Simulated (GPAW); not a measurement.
# PbSe (Clausthalite) (Fm-3m) in GPAW: notebook

Aim: see how the results for PbSe (Clausthalite) move with the level of theory and the settings. Levels: M06-L+D4, r2SCAN, PBE, BEEF-vdW, PBEsol+D3(BJ). Tasks: equation of state, band structure.

Everything below comes from runs of GPAW 26.7.0. Logs are shortened: lines on timing, memory, paths and dates and some standing lists are left out, and cuts for length are marked. The log counts tension as positive stress, the text compression.

**The experiment to reproduce.**

From a printed reference work, monograph, for a bulk crystal of PbSe: band gap 0.15 eV (direct) at 4.2 K; band gap 0.28 eV (direct) at 300 K.

The results are compared with them further down.

### 1 The structure

The structure is cubic, space group Fm-3m (No. 225). The conventional cell has a = 6.121 Å, b = 6.121 Å, c = 6.121 Å, α = 90.00°, β = 90.00°, γ = 90.00°. Around Pb (site symmetry m-3m) lie 6 Se at 3.06 Å. Se (site symmetry m-3m) is surrounded by 6 Pb at 3.06 Å.

### 2 Equation of state, M06-L+D4

run.py reads:

```python
import spglib
from ase import Atoms
from ase.calculators.mixing import SumCalculator
from ase.eos import EquationOfState
from ase.io import Trajectory, read
from ase.units import GPa
from dftd4.ase import DFTD4
from gpaw import GPAW, PW

atoms = read('PbSe.cif')
cell, positions, numbers = spglib.find_primitive(
    (atoms.cell[:], atoms.get_scaled_positions(), atoms.numbers), symprec=1e-4)
atoms = Atoms(numbers, cell=cell, scaled_positions=positions, pbc=True)

traj = Trajectory('eos.traj', 'w')
volumes, energies = [], []
for x in [0.94, 0.96, 0.98, 1.0, 1.02, 1.04, 1.06]:
    a = atoms.copy()
    a.set_cell(atoms.cell * x**(1 / 3), scale_atoms=True)
    calc = GPAW(mode=PW(600),
                xc='M06-L',
                kpts={'size': (6, 6, 6), 'gamma': True},
                occupations={'name': 'fermi-dirac', 'width': 0.05},
                nbands=19,
                convergence={'density': 1e-05, 'energy': 1e-05},
                maxiter=150,
                txt=f'eos-{x:.2f}.txt')
    a.calc = SumCalculator([calc, DFTD4(method='m06l')])
    energies.append(a.get_potential_energy())
    volumes.append(a.get_volume())
    p = -a.get_stress()[:3].mean() / GPa
    calc.write(f'eos-{x:.2f}.gpw')
    traj.write(a)
    print(f'{x:.2f} {volumes[-1]:10.4f} A^3 {energies[-1]:14.6f} eV {p:9.3f} GPa', flush=True)

v0, e0, B = EquationOfState(volumes, energies, eos='birchmurnaghan').fit()
print(f'V0 = {v0:.4f} A^3, E0 = {e0:.6f} eV, B0 = {B / GPa:.2f} GPa')
```

PbSe.cif reads:

```cif
data_PbSe
_cell_length_a 6.12130000
_cell_length_b 6.12130000
_cell_length_c 6.12130000
_cell_angle_alpha 90.00000000
_cell_angle_beta 90.00000000
_cell_angle_gamma 90.00000000
_space_group_name_H-M_alt 'Fm-3m'
_space_group_name_Hall '-F 4 2 3'
_space_group_IT_number 225
loop_
_space_group_symop_operation_xyz
'x,y,z'
'-x,-y,-z'
'-y,x,z'
'y,-x,-z'
'-x,-y,z'
'x,y,-z'
'y,-x,z'
'-y,x,-z'
'x,-y,-z'
'-x,y,z'
'-y,-x,-z'
'y,x,z'
'-x,y,-z'
'x,-y,z'
'y,x,-z'
'-y,-x,z'
'z,x,y'
'-z,-x,-y'
'z,-y,x'
'-z,y,-x'
'z,-x,-y'
'-z,x,y'
'z,y,-x'
'-z,-y,x'
'-z,x,-y'
'z,-x,y'
'-z,-y,-x'
'z,y,x'
'-z,-x,y'
'z,x,-y'
'-z,y,x'
'z,-y,-x'
'y,z,x'
'-y,-z,-x'
'x,z,-y'
'-x,-z,y'
'-y,z,-x'
'y,-z,x'
'-x,z,y'
'x,-z,-y'
'-y,-z,x'
'y,z,-x'
'-x,-z,-y'
'x,z,y'
'y,-z,-x'
'-y,z,x'
'x,-z,y'
'-x,z,-y'
'x,y+1/2,z+1/2'
'-x,-y+1/2,-z+1/2'
'-y,x+1/2,z+1/2'
[... 62 lines left out ...]
'-z+1/2,-x,-y+1/2'
'z+1/2,-y,x+1/2'
'-z+1/2,y,-x+1/2'
'z+1/2,-x,-y+1/2'
'-z+1/2,x,y+1/2'
'z+1/2,y,-x+1/2'
'-z+1/2,-y,x+1/2'
'-z+1/2,x,-y+1/2'
'z+1/2,-x,y+1/2'
'-z+1/2,-y,-x+1/2'
'z+1/2,y,x+1/2'
'-z+1/2,-x,y+1/2'
'z+1/2,x,-y+1/2'
'-z+1/2,y,x+1/2'
'z+1/2,-y,-x+1/2'
'y+1/2,z,x+1/2'
'-y+1/2,-z,-x+1/2'
'x+1/2,z,-y+1/2'
'-x+1/2,-z,y+1/2'
'-y+1/2,z,-x+1/2'
'y+1/2,-z,x+1/2'
'-x+1/2,z,y+1/2'
'x+1/2,-z,-y+1/2'
'-y+1/2,-z,x+1/2'
'y+1/2,z,-x+1/2'
'-x+1/2,-z,-y+1/2'
'x+1/2,z,y+1/2'
'y+1/2,-z,-x+1/2'
'-y+1/2,z,x+1/2'
'x+1/2,-z,y+1/2'
'-x+1/2,z,-y+1/2'
'x+1/2,y+1/2,z'
'-x+1/2,-y+1/2,-z'
'-y+1/2,x+1/2,z'
'y+1/2,-x+1/2,-z'
'-x+1/2,-y+1/2,z'
'x+1/2,y+1/2,-z'
'y+1/2,-x+1/2,z'
'-y+1/2,x+1/2,-z'
'x+1/2,-y+1/2,-z'
'-x+1/2,y+1/2,z'
'-y+1/2,-x+1/2,-z'
'y+1/2,x+1/2,z'
'-x+1/2,y+1/2,-z'
'x+1/2,-y+1/2,z'
'y+1/2,x+1/2,-z'
'-y+1/2,-x+1/2,z'
'z+1/2,x+1/2,y'
'-z+1/2,-x+1/2,-y'
'z+1/2,-y+1/2,x'
'-z+1/2,y+1/2,-x'
'z+1/2,-x+1/2,-y'
'-z+1/2,x+1/2,y'
'z+1/2,y+1/2,-x'
'-z+1/2,-y+1/2,x'
'-z+1/2,x+1/2,-y'
'z+1/2,-x+1/2,y'
'-z+1/2,-y+1/2,-x'
'z+1/2,y+1/2,x'
'-z+1/2,-x+1/2,y'
'z+1/2,x+1/2,-y'
'-z+1/2,y+1/2,x'
'z+1/2,-y+1/2,-x'
'y+1/2,z+1/2,x'
'-y+1/2,-z+1/2,-x'
'x+1/2,z+1/2,-y'
'-x+1/2,-z+1/2,y'
'-y+1/2,z+1/2,-x'
'y+1/2,-z+1/2,x'
'-x+1/2,z+1/2,y'
'x+1/2,-z+1/2,-y'
'-y+1/2,-z+1/2,x'
'y+1/2,z+1/2,-x'
'-x+1/2,-z+1/2,-y'
'x+1/2,z+1/2,y'
'y+1/2,-z+1/2,-x'
'-y+1/2,z+1/2,x'
'x+1/2,-z+1/2,y'
'-x+1/2,z+1/2,-y'
loop_
_atom_site_label
_atom_site_type_symbol
_atom_site_symmetry_multiplicity
_atom_site_Wyckoff_symbol
_atom_site_fract_x
_atom_site_fract_y
_atom_site_fract_z
_atom_site_occupancy
Pb1 Pb 4 a 0.0000000000 0.0000000000 0.0000000000 1
Se1 Se 4 b 0.5000000000 0.0000000000 0.0000000000 1
```

Potentials or basis: GPAW PAW data sets (gpaw-data 1.2.1), pw.

Launch:

```bash
OMP_NUM_THREADS=1 python run.py
```

Output:

```text
__  _  _
 | _ |_)|_||  |
 |__||  | ||/\| - 26.7.0

Input parameters:
  mode=PW(ecut=600.0),
  convergence={'density': 1e-05, 'energy': 1e-05},
  kpts=MonkhorstPack(size=(6, 6, 6), gamma=True),
  maxiter=150,
  nbands=19,
  occupations=Occupations(name='fermi-dirac', width=0.05),
  xc=XC(name='M06-L')

Diagonalizing LCAO Hamiltonian
Converting LCAO to pw mode

                Se

       Pb

Atoms  # Å, Bohr magnetons
|   | symbol |        x |        y |        z |    initial magnetic moments |
|---|--------|----------|----------|----------|-----------------------------|
| 0 |     Pb | 0.000000 | 0.000000 | 0.000000 | ( 0.0000,  0.0000,  0.0000) |
| 1 |     Se | 2.998170 | 2.998170 | 2.998170 | ( 0.0000,  0.0000,  0.0000) |

Unit cell  # Å
| periodic |        x |        y |        z |  lengths |    angles |
|----------|----------|----------|----------|----------|-----------|
|      yes | 0.000000 | 2.998170 | 2.998170 | 4.240053 | 60.000000 |
|      yes | 2.998170 | 0.000000 | 2.998170 | 4.240053 | 60.000000 |
|      yes | 2.998170 | 2.998170 | 0.000000 | 4.240053 | 60.000000 |

Number of symmetries: 48
Symmetry operations  # r_c * U_cc + t_c -> r_c
|    | kind |            matrix            |
|----|------|------------------------------|
|  0 |  σ   |  1, 0, 0,  1, 0,-1,  1,-1, 0 |
|  1 |  C2  |  1, 0, 0,  1,-1, 0,  1, 0,-1 |
|  2 |  E   |  1, 0, 0,  0, 1, 0,  0, 0, 1 |
|  3 |  σ   |  1, 0, 0,  0, 0, 1,  0, 1, 0 |
|  4 |  C4  |  1, 0,-1,  1, 0, 0,  1,-1, 0 |
|  5 |  S6  |  1, 0,-1,  1,-1, 0,  1, 0, 0 |
|  6 |  σ   |  1, 0,-1,  0, 1,-1,  0, 0,-1 |
|  7 |  C3  |  1, 0,-1,  0, 0,-1,  0, 1,-1 |
|  8 |  S6  |  1,-1, 0,  1, 0, 0,  1, 0,-1 |
|  9 |  C4  |  1,-1, 0,  1, 0,-1,  1, 0, 0 |
| 10 |  C3  |  1,-1, 0,  0,-1, 1,  0,-1, 0 |
| 11 |  σ   |  1,-1, 0,  0,-1, 0,  0,-1, 1 |
| 12 |  σ   |  0, 1, 0,  1, 0, 0,  0, 0, 1 |
| 13 |  C4  |  0, 1, 0,  0, 1,-1, -1, 1, 0 |
| 14 |  C3  |  0, 1, 0,  0, 0, 1,  1, 0, 0 |
| 15 |  S6  |  0, 1, 0, -1, 1, 0,  0, 1,-1 |
| 16 |  C2  |  0, 1,-1,  1, 0,-1,  0, 0,-1 |
| 17 |  σ   |  0, 1,-1,  0, 1, 0, -1, 1, 0 |
| 18 |  S4  |  0, 1,-1,  0, 0,-1,  1, 0,-1 |
| 19 |  C4  |  0, 1,-1, -1, 1, 0,  0, 1, 0 |
| 20 |  C3  |  0, 0, 1,  1, 0, 0,  0, 1, 0 |
| 21 |  σ   |  0, 0, 1,  0, 1, 0,  1, 0, 0 |
| 22 |  S6  |  0, 0, 1,  0,-1, 1, -1, 0, 1 |
| 23 |  C4  |  0, 0, 1, -1, 0, 1,  0,-1, 1 |
| 24 |  S4  |  0, 0,-1,  1, 0,-1,  0, 1,-1 |
| 25 |  C3  |  0, 0,-1,  0, 1,-1,  1, 0,-1 |
| 26 |  C2  |  0, 0,-1,  0,-1, 0, -1, 0, 0 |
| 27 |  S6  |  0, 0,-1, -1, 0, 0,  0,-1, 0 |
| 28 |  S4  |  0,-1, 1,  1,-1, 0,  0,-1, 0 |
| 29 |  C4  |  0,-1, 1,  0, 0, 1, -1, 0, 1 |
| 30 |  C2  |  0,-1, 1,  0,-1, 0,  1,-1, 0 |
| 31 |  σ   |  0,-1, 1, -1, 0, 1,  0, 0, 1 |
| 32 |  C3  |  0,-1, 0,  1,-1, 0,  0,-1, 1 |
| 33 |  S6  |  0,-1, 0,  0, 0,-1, -1, 0, 0 |
| 34 |  S4  |  0,-1, 0,  0,-1, 1,  1,-1, 0 |
| 35 |  C2  |  0,-1, 0, -1, 0, 0,  0, 0,-1 |
| 36 |  C2  | -1, 1, 0,  0, 1, 0,  0, 1,-1 |
| 37 |  S6  | -1, 1, 0,  0, 1,-1,  0, 1, 0 |
| 38 |  S4  | -1, 1, 0, -1, 0, 1, -1, 0, 0 |
| 39 |  C3  | -1, 1, 0, -1, 0, 0, -1, 0, 1 |
| 40 |  S6  | -1, 0, 1,  0, 0, 1,  0,-1, 1 |
| 41 |  C2  | -1, 0, 1,  0,-1, 1,  0, 0, 1 |
| 42 |  C3  | -1, 0, 1, -1, 1, 0, -1, 0, 0 |
| 43 |  S4  | -1, 0, 1, -1, 0, 0, -1, 1, 0 |
| 44 |  C2  | -1, 0, 0,  0, 0,-1,  0,-1, 0 |
| 45 |  i   | -1, 0, 0,  0,-1, 0,  0, 0,-1 |
| 46 |  σ   | -1, 0, 0, -1, 1, 0, -1, 0, 1 |
| 47 |  C2  | -1, 0, 0, -1, 0, 1, -1, 1, 0 |

BZ-sampling:
  Number of BZ points: 216
  Number of IBZ points: 16

  Monkhorst-Pack size: [6, 6, 6]
  Monkhorst-Pack shift: [0.08333333333333333, 0.08333333333333333, 0.08333333333333333]

K-points  # in reciprocal-cell coordinates
|     |                                coordinates |     weight |
|-----|--------------------------------------------|------------|
|   0 | (  0.00000000,   0.00000000,   0.00000000) | 0.00462963 |
|   1 | (  0.16666667,   0.16666667,   0.00000000) | 0.02777778 |
|   2 | (  0.16666667,   0.16666667,   0.16666667) | 0.03703704 |
|   3 | (  0.33333333,   0.16666667,   0.16666667) | 0.05555556 |
|   4 | (  0.33333333,   0.33333333,  -0.33333333) | 0.05555556 |
|   5 | (  0.33333333,   0.33333333,   0.00000000) | 0.02777778 |
|   6 | (  0.33333333,   0.33333333,   0.16666667) | 0.11111111 |
|   7 | (  0.33333333,   0.33333333,   0.33333333) | 0.03703704 |
|   8 | (  0.50000000,   0.33333333,  -0.33333333) | 0.11111111 |
|   9 | (  0.50000000,   0.33333333,  -0.16666667) | 0.05555556 |
| ... |                                            |            |
|  15 | (  0.50000000,   0.50000000,   0.50000000) | 0.01851852 |

Plane wave coefficients: 1820
Cutoff: 600.0 eV

Spin-components: 1 (collinear spins)
Bands:           19
Projectors:      11
Spin-degeneracy: 2
Datatype:        complex128

Parallelization:
  kpt:    1
  domain: 1
  band:   1

Density:
  Valence electrons: 20.0
  Components: 1
  Grid points: [24 24 24]
  Charge: 0.0  # |e|

Potential:
  Grid points: [24 24 24]

species:
  Pb:
    name:    Lead
    Z:       82.0
    valence: 14
    core:    68
    charge:  0.0  # [|e|]
    compensation charges:
      type: gauss
      rc: 0.38  # [Å]
      lmax: 2
    cutoffs:
      filter: 2.36  # [Å]
      core: 2.43  # [Å]
    projectors
    | kind |    occ | energy [eV] | rcut [Å] |
    |------|--------|-------------|----------|
    |   6s |  2.000 |     -11.969 |    1.259 |
    |   6p |  2.000 |      -3.506 |    1.275 |
    |   5d | 10.000 |     -21.211 |    1.217 |
    |    s |        |      15.243 |    1.259 |
    |    p |        |      23.705 |    1.275 |
    |    d |        |       6.001 |    1.217 |

    Using partial waves for Pb as LCAO basis

  Se:
    name:    Selenium
    Z:       34.0
    valence: 6
    core:    28
    charge:  0.0  # [|e|]
    compensation charges:
      type: gauss
      rc: 0.27  # [Å]
      lmax: 2
    cutoffs:
      filter: 1.77  # [Å]
      core: 2.67  # [Å]
    projectors
    | kind |    occ | energy [eV] | rcut [Å] |
    |------|--------|-------------|----------|
    |   4s |  2.000 |     -17.277 |    0.847 |
    |   4p |  4.000 |      -6.512 |    1.005 |
    |    s |        |       9.935 |    0.847 |
    |    p |        |      20.699 |    1.005 |
    |    d |        |       0.000 |    0.847 |

    Using partial waves for Se as LCAO basis

Reference energy: -633377.995495  # eV

eigensolver:
  PPCG
  Converge bands: occupied
  niter=2

density mixing:
  MSR1-Mixer
  Pratt-step length: 0.05
  Maximum mixing coefficient: 0.75
  Old densities: 10
  SVD Regularization: 0.005
  Good broyden scale: 1.0
  Trust region scale: 1.0
  Backstep threshold: 4.0
  History deletion threshold: 6.0
  Fourier metric: weight=20.0, sigma=0.015

occupation numbers:
  Fermi-Dirac:
    width: 0.0500  # eV

poisson solver:
  ecut: 4800.0  # eV

xc functional:
  name: M06-L with 2 nearest neighbor stencil

convergence criteria:
- Maximum integral of absolute [dens]ity change: 1e-05 electrons / valence electron
- Maximum [total energy] change in last 3 cyles: 1e-05 eV / valence electron
- Maximum integral of absolute [eigenst]ate change: 4e-08 eV^2 / valence electron
maximum number of iterations: 150

SCF iterations
|iter     | |      energy | eigst |  dens |
|---------|-|-------------|-------|-------|
|iter:   1| |   -9.886757 | +1.34 |       |
|iter:   2| |  -19.415009 | +0.35 | -1.18 |
|iter:   3| |  -19.657712 | -0.97 | -1.26 |
|iter:   4| |  -19.700357 | -2.40 | -1.56 |
|iter:   5| |  -19.654873 | -2.46 | -1.70 |
|iter:   6| |  -19.651783 | -2.81 | -2.13 |
|iter:   7| |  -19.668702 | -2.74 | -2.39 |
|iter:   8| |  -19.661075 | -3.49 | -2.76 |
|iter:   9| |  -19.659623 | -4.08 | -3.02 |
|iter:  10| |  -19.660624 | -4.26 | -3.29 |
|iter:  11| |  -19.659778 | -4.53 | -3.66 |
|iter:  12| |  -19.659739 | -5.02 | -3.99 |
|iter:  13| |  -19.659729c| -5.87 | -4.25 |
|iter:  14| |  -19.659726c| -6.72 | -4.65 |
|iter:  15| |  -19.659726c| -7.86c| -5.17c|

Converged in 15 steps
Energy contributions relative to reference atoms: (reference = -633377.995495)

Energy contributions:
  Kinetic:          60.739501
  Coulomb:         -58.806037
  Zero:              1.173479
  External:          0.000000
  Xc:              -22.765414
  Entropy:          -0.002511
  Spinorbit:         0.000000
  ----------------------------
  Free energy:     -19.660981
  Extrapolated:    -19.659726

dipole moment: (-25.159405, -25.159405, -25.159405)  # |e|*Ang

Fermi level: 7.322
Eigenvalues  # (at kpt = [0.000, 0.000, 0.000])
| band index |      eig [eV] | occ [0-2] |
|------------|---------------|-----------|
|          0 |       -10.557 |     2.000 |
|        ... |               |           |
|          2 |       -10.557 |     2.000 |
|          3 |       -10.554 |     2.000 |
|          4 |       -10.554 |     2.000 |
|          5 |        -7.373 |     2.000 |
|          6 |         1.153 |     2.000 |
|          7 |         4.965 |     2.000 |
[... 9 lines left out ...]
|         17 |        15.281 |     0.000 |
|         18 |        16.798 |     0.000 |

Gap: 0.035 eV
Transition (v -> c):
  (s=0, k=15, n=9, [0.50, 0.50, 0.50]) -> (s=0, k=15, n=10, [0.50, 0.50, 0.50])
No difference between direct/indirect transitions

Stress tensor  # eV/Ang^3
|         x |         y |         z |
|-----------|-----------|-----------|
| -0.058719 | -0.000000 | -0.000000 |
| -0.000000 | -0.058719 | -0.000000 |
| -0.000000 | -0.000000 | -0.058719 |

# Writing to eos-0.94.gpw (mode='')
```

It took 3.7 min on 1 thread of AMD EPYC 9R14 (Zen 4), shared host; peak memory 0.97 GiB.

Results:

```
Equilibrium volume : 31.49 Å³/atom (rough: see the caveat)
Bulk modulus       : 44 GPa (rough)
```

Energy against volume, from the lowest point:
```
volume (Å³/atom)  energy (meV/atom)
          26.951             108.24
          27.524              78.64
          28.097              54.06
          28.671              34.33
          29.244              19.00
          29.818               7.80
          30.391               0.00
```

Caveat: the minimum lies near or beyond the end of the volumes run; the PAW data sets were made with another functional, which shifts forces and pressure a little. Spin-orbit coupling is left out, which matters for the levels of Pb.

### 3 Equation of state, r2SCAN

run.py reads:

```python
from ase.eos import EquationOfState
from ase.io import Trajectory, read
from ase.units import GPa
from gpaw import GPAW, PW

atoms = read('POSCAR')

traj = Trajectory('eos.traj', 'w')
volumes, energies = [], []
for x in [0.94, 0.96, 0.98, 1.0, 1.02, 1.04, 1.06]:
    a = atoms.copy()
    a.set_cell(atoms.cell * x**(1 / 3), scale_atoms=True)
    calc = GPAW(mode=PW(600),
                xc='MGGA_X_R2SCAN+MGGA_C_R2SCAN',
                kpts={'size': (6, 6, 6), 'gamma': True},
                occupations={'name': 'fermi-dirac', 'width': 0.05},
                nbands=19,
                convergence={'density': 1e-05, 'energy': 1e-05},
                maxiter=150,
                txt=f'eos-{x:.2f}.txt')
    a.calc = calc
    energies.append(a.get_potential_energy(force_consistent=True))
    volumes.append(a.get_volume())
    p = -a.get_stress()[:3].mean() / GPa
    calc.write(f'eos-{x:.2f}.gpw')
    traj.write(a)
    print(f'{x:.2f} {volumes[-1]:10.4f} A^3 {energies[-1]:14.6f} eV {p:9.3f} GPa', flush=True)

v0, e0, B = EquationOfState(volumes, energies, eos='birchmurnaghan').fit()
print(f'V0 = {v0:.4f} A^3, E0 = {e0:.6f} eV, B0 = {B / GPa:.2f} GPa')
```

POSCAR reads:

```
PbSe
1.0
    0.0000000000      3.0606500000      3.0606500000
    3.0606500000      0.0000000000      3.0606500000
    3.0606500000      3.0606500000      0.0000000000
Pb Se
1 1
Direct
    0.0000000000      0.0000000000      0.0000000000
    0.5000000000      0.5000000000      0.5000000000
```

Potentials or basis: GPAW PAW data sets (gpaw-data 1.2.1), pw.

Launch:

```bash
OMP_NUM_THREADS=1 python run.py
```

It took 2.9 min on 1 thread of AMD EPYC 9R14 (Zen 4), shared host; peak memory 0.99 GiB.

The run converged. Its results:

| Quantity | Value |
| --- | --- |
| Equilibrium volume | 29.38 Å³/atom (rough: see the caveat) |
| Bulk modulus | 52 GPa (rough) |

Energy against volume, from the lowest point:
| volume (Å³/atom) | energy (meV/atom) |
| --- | --- |
| 26.951 | 37.69 |
| 27.524 | 21.13 |
| 28.097 | 9.68 |
| 28.671 | 2.78 |
| 29.244 | 0.00 |
| 29.818 | 0.93 |
| 30.391 | 5.18 |

Caveat: the PAW data sets were made with another functional, which shifts forces and pressure a little.

(Continued in part 2 of 2.)
